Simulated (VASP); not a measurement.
Runs of VASP 6.6.1 on YSb. Symmetry: Fm-3m, No. 225, cubic system. Conventional cell: a = 6.190 Å, b = 6.190 Å, c = 6.190 Å, α = 90.00°, β = 90.00°, γ = 90.00°. Sb (site symmetry m-3m) has 6 Y at 3.10 Å as nearest neighbours. Y (site symmetry m-3m) has 6 Sb at 3.10 Å as nearest neighbours. 

```csv
task,level,spin,cell,k mesh,cutoff (eV),smearing,grid for exact exchange (PRECFOCK),exchange at q = 0,screening parameter,mesh quality,gap on the mesh (eV),pressure (GPa),relaxed volume (Å³/atom)
single point,PBE,off,as given,8 × 8 × 8,520,gaussian 0.014 eV,-,-,-,not flagged,none,0.5,-
relaxation of cell and atoms,PBE0,off,relaxed,4 × 4 × 4,600,fermi-dirac 0.05 eV,Fast,default,-,coarse,none,0.0,29.31
relaxation of cell and atoms,HSE06,off,relaxed,4 × 4 × 4,600,fermi-dirac 0.05 eV,Fast,-,0.2 1/A,coarse,none,0.0,(a)
single point,PBE0,"SOC, no magnetisation",as given,4 × 4 × 4,520,fermi-dirac 0.05 eV,Fast,truncated,-,coarse,-,-0.8,-
single point,PBE,off,as given,8 × 8 × 8,520,gaussian 0.017 eV,-,-,-,not flagged,none,0.5,-
```

Alike in all rows: potentials or basis VASP PAW PBE potentials, release 64 (Sb, Y_sv).

Fill in the values left out.

(a) 29.38.

Caveats: some runs use coarse meshes; the PAW data sets were made with another functional, which shifts forces and pressure a little (some runs).

A k mesh can miss the band edges, and rows without SOC leave out spin-orbit coupling on Sb, Y.

A gap of «none» marks a metal or a gap under the smearing width.

Wall times with 2 atoms in the input: PBE single point (2 runs), 14 to 40 s each; HSE06 cell relaxation, 6.9 min; PBE0 cell relaxation, 14 min; PBE0 single point with spin-orbit coupling, 17 min. They ran on one MPI rank of Intel Xeon 6975P-C (Granite Rapids) or Intel Xeon Platinum 8488C (Sapphire Rapids). Launch command of the longest: `mpirun -np 1 vasp_ncl > vasp.out`. This isn't a like-for-like benchmark. The hosts were shared with other jobs.
